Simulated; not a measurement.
A run of the program is set up as follows.

Contents of input.yaml:

```yaml
crystal:
  lattice:
    - [0.065058, 3.367941, 3.280559]
    - [3.298946, 0.111166, 3.234451]
    - [3.236732, 3.259618, 0.173381]
  atoms:
    - { symbol: Tl, position: [0.0, 0.0, 0.0] }
    - { symbol: Cl, position: [0.5, 0.5, 0.5] }
kpoints:
  mp_grid: { grid: [7, 7, 7] }
scf:
  occupations: { method: fixed }
hamiltonian:
  xc: pbe
  dispersion: d4
  pseudopotentials: { kind: all_electron, datasets: crystal }
output: {}
dielectric: {}
```

Potentials or basis: all-electron PAW datasets made for the crystal.

Launch:

```console
$ dft run input.yaml --threads 1 --pin off --max-ram 3072MiB --backend cpu --events-out ev --progress --plain --runs-dir out
```

(1) What does it give for the electronic dielectric tensor (diagonal)?

(2) What does it give for the Born charges (mean of the diagonal)?

(3) What does it give for the band gap on the k mesh?

## Answers

(1) 4.22, 4.16, 4.40.

(2) Tl +1.83; Cl -1.83 e.

(3) 2.54 eV, indirect (least direct gap 2.67 eV).

Caveat: the program warned that the printed levels may be off, so bands, gaps and densities of states are rough; spin-orbit coupling is left out, which as a rule narrows the gap of such compounds by several tenths of an eV; an odd mesh through Γ misses points on the zone boundary, where band edges often lie.

The run behind this (2 atoms in its input) took 4.3 min (wall time) on one thread of Intel Xeon at 2.7 GHz, with a peak memory of 1.3 GiB. The host was shared, and the program was a development build.
